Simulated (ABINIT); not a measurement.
Runs of ABINIT 10.8.3 (patched build) on HfS. It takes space group P-6m2 (No. 187, hexagonal). The conventional cell has a = 3.385 Å, b = 3.385 Å, c = 3.429 Å, α = 90.00°, β = 90.00°, γ = 120.00°. Hf (site symmetry -6m2) is surrounded by 6 S at 2.60 Å. Around S (site symmetry -6m2) lie 6 Hf at 2.60 Å. The cell comes from a database or a generator and needn't be the stable form of this composition.

```csv
level,gap on the mesh (eV),pressure (GPa)
PBEsol,none,-3.8
LDA,none,-7.2
RPBE,none,(c)
AM05,none,(b)
revPBE,none,3.8
PW91,none,(a)
BLYP,none,9.3
WC,none,-3.0
```

Alike in all rows: task single point; potentials or basis JTH PAW PBE v2.0; no spin polarisation; cell as given; k mesh 9 × 9 × 8; cutoff (eV) 653; smearing fermi-dirac 0.05 eV.

**Question.** Estimate the missing entries.

**Answer.** (a) 1.8; (b) -4.5; (c) 4.6.

Caveats: the PAW data sets were made with another functional, which shifts forces and pressure a little.

A k mesh can miss the band edges, and the runs leave out spin-orbit coupling on Hf.

A gap of «none» marks a metal or a gap under the smearing width.

Runs at the PBE level aren't shown here.

Time and hardware: 8 timed runs behind this (inputs of 2 atoms) took 23 to 28 s of wall time each (median 26 s), on one thread of Arm Neoverse V2. Of these: RPBE single point, 23 s; PW91 single point, 28 s. The times give a sense of scale, and aren't a controlled comparison. The hosts were shared with other jobs, which can slow a run.
